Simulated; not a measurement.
Sr2ZnN2 (started from an entry of an open crystallographic database), relaxed with r2SCAN: 10 runs in a PAW code, each a construction of maximally localised Wannier functions. Space group I4/mmm (No. 139), tetragonal; a = 3.854 Å, c = 12.770 Å in the conventional setting, 18.96 Å³ an atom. Around Sr lie 5 N at 2.54–2.73 Å; around Zn lie 2 N at 1.82 Å; around N lie 1 Zn at 1.82 Å and 5 Sr at 2.54–2.73 Å. (Simulation; spin polarisation is off.)

```xyz
5
Lattice="-1.9268 1.9268 6.3848 1.9268 -1.9268 6.3848 1.9268 1.9268 -6.3848" Properties=species:S:1:pos:R:3 pbc="T T T"
Sr    0.0000    0.0000    4.3610
Sr    0.0000    0.0000    8.4085
Zn    0.0000    0.0000    0.0000
N     0.0000    0.0000    1.8198
N     0.0000    0.0000   10.9498
```

Windows count from the top of the filled bands; a dash means that no such window was set (without an outer window there is no disentanglement). Rows marked drawn have settings drawn at random (some not listed).

```json
{"functional": "PBE", "SCF mesh": "8×8×8", "trial orbitals": "N s, N p", "functions": "8", "mesh": "6×6×6", "window (eV)": "–", "frozen (eV)": "–", "settings": "chosen", "Ω total (Å²)": "15.62", "Ω invariant (Å²)": "14.12", "largest spread (Å²)": "1.99", "least projectability": "0.68", "interpolation miss of the model's filled bands (eV, to the nearest computed level)": "0.021"}
{"functional": "PBE", "SCF mesh": "8×8×8", "trial orbitals": "N s, N p", "functions": "8", "mesh": "4×4×4", "window (eV)": "–", "frozen (eV)": "–", "settings": "chosen", "Ω total (Å²)": "14.85", "Ω invariant (Å²)": "13.38", "largest spread (Å²)": "1.90", "least projectability": "0.68", "interpolation miss of the model's filled bands (eV, to the nearest computed level)": "0.086"}
{"functional": "PBE", "SCF mesh": "8×8×8", "trial orbitals": "N s, N p", "functions": "8", "mesh": "8×8×8", "window (eV)": "–", "frozen (eV)": "–", "settings": "chosen", "Ω total (Å²)": "15.90", "Ω invariant (Å²)": "14.40", "largest spread (Å²)": "2.02", "least projectability": "0.68", "interpolation miss of the model's filled bands (eV, to the nearest computed level)": "0.008"}
{"functional": "PBE", "SCF mesh": "8×8×8", "trial orbitals": "N p", "functions": "6", "mesh": "6×6×6", "window (eV)": "–", "frozen (eV)": "–", "settings": "chosen", "Ω total (Å²)": "13.83", "Ω invariant (Å²)": "13.52", "largest spread (Å²)": "2.45", "least projectability": "0.64", "interpolation miss of the model's filled bands (eV, to the nearest computed level)": "0.022"}
{"functional": "PBE", "SCF mesh": "8×8×8", "trial orbitals": "Zn d, N p", "functions": "11", "mesh": "6×6×6", "window (eV)": "–", "frozen (eV)": "–", "settings": "chosen", "Ω total (Å²)": "15.01", "Ω invariant (Å²)": "14.40", "largest spread (Å²)": "2.14", "least projectability": "0.65", "interpolation miss of the model's filled bands (eV, to the nearest computed level)": "0.022"}
{"functional": "PBE", "SCF mesh": "8×8×8", "trial orbitals": "Zn d", "functions": "5", "mesh": "6×6×6", "window (eV)": "–", "frozen (eV)": "–", "settings": "chosen", "Ω total (Å²)": "3.08", "Ω invariant (Å²)": "3.08", "largest spread (Å²)": "1.38", "least projectability": "0.78", "interpolation miss of the model's filled bands (eV, to the nearest computed level)": "0.000"}
{"functional": "r2SCAN", "SCF mesh": "8×8×8", "trial orbitals": "N s, N p", "functions": "8", "mesh": "6×6×6", "window (eV)": "–", "frozen (eV)": "–", "settings": "chosen", "Ω total (Å²)": "15.25", "Ω invariant (Å²)": "13.78", "largest spread (Å²)": "1.97", "least projectability": "0.68", "interpolation miss of the model's filled bands (eV, to the nearest computed level)": "0.016"}
{"functional": "r2SCAN", "SCF mesh": "8×8×8", "trial orbitals": "N p", "functions": "6", "mesh": "6×6×6", "window (eV)": "–", "frozen (eV)": "–", "settings": "chosen", "Ω total (Å²)": "13.32", "Ω invariant (Å²)": "13.04", "largest spread (Å²)": "2.40", "least projectability": "0.65", "interpolation miss of the model's filled bands (eV, to the nearest computed level)": "0.017"}
{"functional": "PBE", "SCF mesh": "8×8×8", "trial orbitals": "N p, N s", "functions": "8", "mesh": "6×6×6", "window (eV)": "–", "frozen (eV)": "–", "settings": "drawn", "Ω total (Å²)": "15.62", "Ω invariant (Å²)": "14.12", "largest spread (Å²)": "1.99", "least projectability": "0.68", "interpolation miss of the model's filled bands (eV, to the nearest computed level)": "0.021"}
{"functional": "PBE", "SCF mesh": "8×8×8", "trial orbitals": "N p (plain search)", "functions": "6", "mesh": "6×6×6", "window (eV)": "–", "frozen (eV)": "–", "settings": "drawn", "Ω total (Å²)": "13.83", "Ω invariant (Å²)": "13.52", "largest spread (Å²)": "2.45", "least projectability": "0.64", "interpolation miss of the model's filled bands (eV, to the nearest computed level)": "0.022"}
```

For N s, N p with PBE the spread goes 14.85 Å² (4×4×4), 15.62 Å² (6×6×6), 15.90 Å² (8×8×8): finite differences on a coarse mesh understate it.

Cost: 10 timed runs behind this (inputs of 5 atoms) needed 6.8 to 19 s of wall time each (median 7.5 s), on 2 threads of AMD EPYC 7R13 (Zen 3). Launch command: `dft run input.yaml --threads 2 --pin off --max-ram 20275MiB --backend cpu --events-out ev --progress --plain --runs-dir out`. The hosts were shared with other jobs. The program was a development build.
